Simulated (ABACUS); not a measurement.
# MnRh (P4/mmm) in ABACUS: equation of state

How stiff is MnRh in PBE, and what volume does it want? The cell is scaled to several volumes.

Program: ABACUS 3.10.1. These are calculated values, not measurements. Logs are shortened: lines on timing, memory, paths and dates and some standing lists are left out, and cuts for length are marked.

### 1 Starting point

Symmetry: P4/mmm, No. 123, tetragonal system. Conventional cell: a = 2.779 Å, b = 2.779 Å, c = 3.560 Å, α = 90.00°, β = 90.00°, γ = 90.00°. Around Rh (site symmetry 4/mmm) lie 8 Mn at 2.65 Å and 4 Rh at 2.78 Å. Around Mn (site symmetry 4/mmm) lie 8 Rh at 2.65 Å and 4 Mn at 2.78 Å.

### 2 Equation of state, PBE, collinear spin, ferromagnetic start, 12.92 Å³/atom (volume scaled by 0.94)

File INPUT:

```
INPUT_PARAMETERS
suffix              MnRh
calculation         scf
basis_type          pw
pseudo_dir          ./
symmetry            1
dft_functional      pbe
ecutwfc             97
pseudo_rcut         10
nspin               2
nbands              23
ks_solver           dav
smearing_method     fd
smearing_sigma      0.00367493
scf_thr             1e-08
scf_nmax            100
mixing_type         broyden
mixing_beta         0.4
cal_force           1
cal_stress          1
kpar                4
```

File STRU:

```
ATOMIC_SPECIES
Rh 102.9055 Rh.upf
Mn 54.9380 Mn.upf

LATTICE_CONSTANT
1.8897261246

LATTICE_VECTORS
2.7222008823 0.0000000000 0.0000000000
0.0000000000 2.7222008823 0.0000000000
0.0000000000 0.0000000000 3.4873265470

ATOMIC_POSITIONS
Direct

Rh
0.0
1
0.5000000000 0.5000000000 0.5000000000 1 1 1 mag 0.6

Mn
0.0
1
0.0000000000 0.0000000000 0.0000000000 1 1 1 mag 4
```

File KPT:

```
K_POINTS
0
Gamma
10 10 8 0 0 0
```

Potentials or basis: PseudoDojo NC SR 0.4.1 PBE standard, plane waves.

Launch:

```
$ OMP_NUM_THREADS=1 mpirun -np 4 abacus > log
```

running log:

```text
ABACUS v3.10.1

               Atomic-orbital Based Ab-initio Computation at UStc

 ------------------------------------------------------------------------------------

 READING GENERAL INFORMATION
                           global_out_dir = OUT.MnRh/
                           global_in_card = INPUT
                               pseudo_dir = ./
                              orbital_dir =
                                    DSIZE = 4
                                    GSIZE = 1

 READING UNITCELL INFORMATION
                                    ntype = 2
                  lattice constant (Bohr) = 1.88973
              lattice constant (Angstrom) = 1

 READING ATOM TYPE 1
                               atom label = Rh
                      L=0, number of zeta = 1
                      L=1, number of zeta = 1
                      L=2, number of zeta = 1
             number of atom for this type = 1
               magnetization of element 1 = 0.6

 READING ATOM TYPE 2
                               atom label = Mn
                      L=0, number of zeta = 1
                      L=1, number of zeta = 1
                      L=2, number of zeta = 1
             number of atom for this type = 1
               magnetization of element 2 = 4

                        TOTAL ATOM NUMBER = 2
DIRECT COORDINATES
    atom                   x                   y                   z     mag                  vx                  vy                  vz
taud_Rh1            0.5000000000        0.5000000000        0.5000000000  0.6000        0.0000000000        0.0000000000        0.0000000000
taud_Mn1            0.0000000000        0.0000000000        0.0000000000  4.0000        0.0000000000        0.0000000000        0.0000000000

                          Volume (Bohr^3) = 174.393
                             Volume (A^3) = 25.8424

 Lattice vectors: (Cartesian coordinate: in unit of a_0)
              +2.7222                  +0                  +0
                   +0             +2.7222                  +0
                   +0                  +0            +3.48733
 Reciprocal vectors: (Cartesian coordinate: in unit of 2 pi/a_0)
             +0.36735                  -0                  +0
                   -0            +0.36735                  -0
                   +0                  -0           +0.286753
 The esolver type has been set to : ksdft_pw

                PAO radial cut off (Bohr) = 10

 Read in pseudopotential file is Rh.upf
                     pseudopotential type = NC
          exchange-correlation functional = PBE
                 nonlocal core correction = 1
                        valence electrons = 17
                                     lmax = 2
                           number of zeta = 4
                     number of projectors = 6
                           L of projector = 0
[... 5 lines left out ...]
                PAO radial cut off (Bohr) = 10

 Read in pseudopotential file is Mn.upf
                     pseudopotential type = NC
          exchange-correlation functional = PBE
                 nonlocal core correction = 1
                        valence electrons = 15
                                     lmax = 2
                           number of zeta = 4
                     number of projectors = 6
                           L of projector = 0
                           L of projector = 0
                           L of projector = 1
                           L of projector = 1
                           L of projector = 2
                           L of projector = 2
     initial pseudo atomic orbital number = 20
 The readin total magnetization is 4.6

 SETUP THE ELECTRONS NUMBER
            electron number of element Rh = 17
      total electron number of element Rh = 17
            electron number of element Mn = 15
      total electron number of element Mn = 15
            AUTOSET number of electrons:  = 32
                           occupied bands = 16
                                   NBANDS = 23
                                   NLOCAL = 18

%%%%%%%%%%%%%%%%%%%%%%%%%%%%%%%%%%%%%%%%%%%%%%%%%%%%%%%%%%%%%%%%%%%%%%%%%%%%%%%%%%%%%%%%%%%%%%%%%%%%%%%%%%
 Warning: the number of valence electrons in pseudopotential > 9 for Rh: [Kr] 4d8 5s1
 Warning: the number of valence electrons in pseudopotential > 7 for Mn: [Ar] 3d5 4s2
 Pseudopotentials with additional electrons can yield (more) accurate outcomes, but may be less efficient.
 If you're confident that your chosen pseudopotential is appropriate, you can safely ignore this warning.
%%%%%%%%%%%%%%%%%%%%%%%%%%%%%%%%%%%%%%%%%%%%%%%%%%%%%%%%%%%%%%%%%%%%%%%%%%%%%%%%%%%%%%%%%%%%%%%%%%%%%%%%%%

 SETUP THE PLANE WAVE BASIS
 energy cutoff for charge/potential (unit:Ry) = 388
            fft grid for charge/potential = [ 36, 36, 45 ]
                        fft grid division = [ 1, 1, 1 ]
        big fft grid for charge/potential = [ 36, 36, 45 ]
                                     nbxx = 58320
                                     nrxx = 58320

 SETUP PLANE WAVES FOR CHARGE/POTENTIAL
                    number of plane waves = 22509
                         number of sticks = 821

 PARALLEL PW FOR CHARGE/POTENTIAL
[... 38 lines left out ...]
                       LATTICE CONSTANT A = 2.7222
                                C/A RATIO = 1.28107
Original cell was already a primitive cell.
                        ROTATION MATRICES = 16
              PURE POINT GROUP OPERATIONS = 16
                   SPACE GROUP OPERATIONS = 16
                              POINT GROUP = D_4h
               POINT GROUP IN SPACE GROUP = D_4h

 SETUP K-POINTS
                                    nspin = 2
                   Input type of k points = Monkhorst-Pack(Gamma)
                                   nkstot = 800
                       right hand lattice = 1
(for reciprocal lattice: )
                             BRAVAIS TYPE = 5
                     BRAVAIS LATTICE NAME = 05. Tetrogonal P (simple)
                                    ibrav = 5
                       right hand lattice = 1
(for k-lattice: )
                             BRAVAIS TYPE = 5
                     BRAVAIS LATTICE NAME = 05. Tetrogonal P (simple)
                                    ibrav = 5
                       right hand lattice = 1
                        ROTATION MATRICES = 16
                               nkstot_ibz = 105
K-POINTS REDUCTION ACCORDING TO SYMMETRY
     IBZ    DIRECT_X    DIRECT_Y    DIRECT_Z  WEIGHT  ibz2bz
       1  0.00000000  0.00000000  0.00000000  0.0013       0
       2  0.10000000  0.00000000  0.00000000  0.0050       1
       3  0.20000000  0.00000000  0.00000000  0.0050       2
       4  0.30000000  0.00000000  0.00000000  0.0050       3
       5  0.40000000  0.00000000  0.00000000  0.0050       4
       6  0.50000000  0.00000000  0.00000000  0.0025       5
[... 22 lines left out ...]
      29  0.20000000  0.10000000  0.12500000  0.0200     112
      30  0.30000000  0.10000000  0.12500000  0.0200     113
[... 75 further k points ...]

                               nkstot now = 105
[... K-POINTS DIRECT COORDINATES: 105 rows ...]

           k-point number in this process = 27
       minimum distributed K point number = 26
[... stars of the k points ...]
                             nks(nspin=2) = 54
                          nkstot(nspin=2) = 210

[... K-POINTS CARTESIAN COORDINATES: 54 rows ...]

[... K-POINTS DIRECT COORDINATES: 54 rows ...]

 SETUP PLANE WAVES FOR WAVE FUNCTIONS
     energy cutoff for wavefunc (unit:Ry) = 97
              fft grid for wave functions = [ 36, 36, 45 ]
                    number of plane waves = 3631
                         number of sticks = 241

 PARALLEL PW FOR WAVE FUNCTIONS
     PROC   COLUMNS(POT)             PW
        1            241           3631
 --------------- sum -------------------
        1            241           3631

 SETUP NONLOCAL PSEUDOPOTENTIALS IN PLANE WAVE BASIS
 Rh non-local projectors:
 projector 1 L=0
 projector 2 L=0
 projector 3 L=1
 projector 4 L=1
 projector 5 L=2
 projector 6 L=2
 Mn non-local projectors:
 projector 1 L=0
 projector 2 L=0
 projector 3 L=1
 projector 4 L=1
 projector 5 L=2
 projector 6 L=2
      TOTAL NUMBER OF NONLOCAL PROJECTORS = 36

 Init Non-Local PseudoPotential table :
 Init Non-Local-Pseudopotential done.

                                     npwx = 2864

 Make real space PAO into reciprocal space.
       max mesh points in Pseudopotential = 1001
     dq(describe PAO in reciprocal space) = 0.01
                                    max q = 1186

 number of pseudo atomic orbitals for Rh is 4
WARNING: norm of atomic wavefunction # 3 of atomic type Rh is 0.999998, renormalized
WARNING: norm of atomic wavefunction # 4 of atomic type Rh is 0.999701, renormalized

 number of pseudo atomic orbitals for Mn is 4
WARNING: norm of atomic wavefunction # 4 of atomic type Mn is 0.999871, renormalized

 -------------------------------------------
 SELF-CONSISTENT
 -------------------------------------------
                                 init_chg = atomic

 PW ALGORITHM --------------- ION=   1  ELEC=   1--------------------------------
          total magnetism (Bohr mag/cell) = 2.86282
       absolute magnetism (Bohr mag/cell) = 2.90324
                        nelec for spin up = 17.4314
                      nelec for spin down = 14.5686
[... 193 lines left out ...]
 Density error is 7.11733977866e-09
                          Error Threshold = 1.67022119161e-10
----------------------------------------------------------
     Energy           Rydberg                 eV
----------------------------------------------------------
 E_KohnSham     -452.4239271257      -6155.5433204468
 E_KS(sigma->0) -452.4232345295      -6155.5338971921
 E_Harris       -452.4243864415      -6155.5495697584
 E_band         -19.7695451954       -268.9784615253
 E_one_elec     -131.5090837670      -1789.2728779904
 E_Hartree      87.8017292297        1194.6038117765
 E_xc           -74.5693854755       -1014.5685388254
 E_Ewald        -334.1458019205      -4546.2868688980
 E_entropy(-TS) -0.0013851924        -0.0188465094
 E_descf        0.0000000000         0.0000000000
 E_exx          0.0000000000         0.0000000000
 E_Fermi        1.5157523770         20.6228690837
----------------------------------------------------------

 charge density convergence is achieved
 final etot is -6155.5433204 eV
 EFERMI = 20.622869084 eV

 STATE ENERGY(eV) AND OCCUPATIONS    NSPIN == 2
SPIN UP :
 1/27 kpoint (Cartesian) = 0.0000 0.0000 0.0000 (2801 pws)
       1       -60.1061     0.00125000
       2       -58.0524     0.00125000
       3       -28.9709     0.00125000
       4       -28.8859     0.00125000
       5       -28.8859     0.00125000
       6       -25.9291     0.00125000
[... 140 lines left out ...]
      22        33.6381        0.00000
      23        35.1369        0.00000

[... levels at 48 further k points ...]

------------------------------------------------------------------------------------------
 TOTAL-FORCE (eV/Angstrom)
------------------------------------------------------------------------------------------
                       Rh1         0.0000000000         0.0000000000         0.0000000000
                       Mn1         0.0000000000         0.0000000000         0.0000000000
------------------------------------------------------------------------------------------

----------------------------------------------------------------
 TOTAL-STRESS (KBAR)
----------------------------------------------------------------
       156.3323634173         0.0000000000         0.0000000000
         0.0000000000       156.3323634173        -0.0000000000
        -0.0000000000         0.0000000000        93.9251687502
----------------------------------------------------------------
 TOTAL-PRESSURE: 135.529965 KBAR

 --------------------------------------------
 !FINAL_ETOT_IS -6155.5433204468172335 eV
 --------------------------------------------
```

It took 31 s on 4 MPI ranks of AMD EPYC 9R45 (Zen 5), shared host; peak memory 0.6 GiB.

What came out:

```yaml
Free_energy: -6155.5433 eV
Pressure: 13.6 GPa
Band_gap_on_the_k_mesh: none (metal or under the smearing width)
Net_moment: 3.19 μB per cell
Absolute_moment: 3.35 μB per cell
```

### 3 Equation of state, PBE, collinear spin, ferromagnetic start, 13.20 Å³/atom (volume scaled by 0.96)

INPUT is that of step 2.

STRU, as its differences from that of step 2:

```diff
@@ -8,5 +8,5 @@
 LATTICE_VECTORS
-2.7222008823 0.0000000000 0.0000000000
-0.0000000000 2.7222008823 0.0000000000
-0.0000000000 0.0000000000 3.4873265470
+2.7413719427 0.0000000000 0.0000000000
+0.0000000000 2.7413719427 0.0000000000
+0.0000000000 0.0000000000 3.5118859938
```

KPT is that of step 2.

Potentials or basis: PseudoDojo NC SR 0.4.1 PBE standard, plane waves.

Launch:

```
$ OMP_NUM_THREADS=1 mpirun -np 4 abacus > log
```

Run time: 30 s. Hardware: 4 MPI ranks of AMD EPYC 9R45 (Zen 5), shared host; peak memory 0.6 GiB.

It converged, with:

* Free energy: -6155.5825 eV
* Pressure: 9.3 GPa
* Band gap on the k mesh: none (metal or under the smearing width)
* Net moment: 3.29 μB per cell
* Absolute moment: 3.46 μB per cell

### 4 Equation of state, PBE, collinear spin, ferromagnetic start, 13.47 Å³/atom (volume scaled by 0.98)

INPUT is that of step 3.

STRU, as its differences from that of step 3:

```diff
@@ -8,5 +8,5 @@
 LATTICE_VECTORS
-2.7413719427 0.0000000000 0.0000000000
-0.0000000000 2.7413719427 0.0000000000
-0.0000000000 0.0000000000 3.5118859938
+2.7602785536 0.0000000000 0.0000000000
+0.0000000000 2.7602785536 0.0000000000
+0.0000000000 0.0000000000 3.5361066626
```

KPT is that of step 3.

Launch:

```
$ OMP_NUM_THREADS=1 mpirun -np 4 abacus > log
```

It took 31 s on 4 MPI ranks of AMD EPYC 9R45 (Zen 5), shared host; peak memory 0.6 GiB.

It converged, with:

```
Free energy            : -6155.6077 eV
Pressure               : 5.4 GPa
Band gap on the k mesh : none (metal or under the smearing width)
Net moment             : 3.38 μB per cell
Absolute moment        : 3.55 μB per cell
```

### 5 Equation of state, PBE, collinear spin, ferromagnetic start, 13.75 Å³/atom

INPUT is that of step 4.

STRU, as its differences from that of step 4:

```diff
@@ -8,5 +8,5 @@
 LATTICE_VECTORS
-2.7602785536 0.0000000000 0.0000000000
-0.0000000000 2.7602785536 0.0000000000
-0.0000000000 0.0000000000 3.5361066626
+2.7789296501 0.0000000000 0.0000000000
+0.0000000000 2.7789296501 0.0000000000
+0.0000000000 0.0000000000 3.5600000000
```

KPT is that of step 4.

Launch:

```
$ OMP_NUM_THREADS=1 mpirun -np 4 abacus > log
```

It took 29 s on 4 MPI ranks of AMD EPYC 9R45 (Zen 5), shared host; peak memory 0.6 GiB.

Results (log left out):

- Free energy: -6155.6204 eV
- Pressure: 2.1 GPa
- Band gap on the k mesh: none (metal or under the smearing width)
- Net moment: 3.48 μB per cell
- Absolute moment: 3.65 μB per cell

### 6 Equation of state, PBE, collinear spin, ferromagnetic start, 14.02 Å³/atom (volume scaled by 1.02)

INPUT is that of step 5.

STRU, as its differences from that of step 5:

```diff
@@ -8,5 +8,5 @@
 LATTICE_VECTORS
-2.7789296501 0.0000000000 0.0000000000
-0.0000000000 2.7789296501 0.0000000000
-0.0000000000 0.0000000000 3.5600000000
+2.7973336941 0.0000000000 0.0000000000
+0.0000000000 2.7973336941 0.0000000000
+0.0000000000 0.0000000000 3.5835768460
```

KPT is that of step 5.

Potentials or basis: PseudoDojo NC SR 0.4.1 PBE standard, plane waves.

Launch:

```
$ OMP_NUM_THREADS=1 mpirun -np 4 abacus > log
```

Run time: 29 s. Hardware: 4 MPI ranks of AMD EPYC 9R45 (Zen 5), shared host; peak memory 0.64 GiB.

Results (log left out):

```yaml
Free_energy: -6155.6228 eV
Pressure: -0.7 GPa
Band_gap_on_the_k_mesh: none (metal or under the smearing width)
Net_moment: 3.60 μB per cell
Absolute_moment: 3.75 μB per cell
```

[end of part 1 of 2]
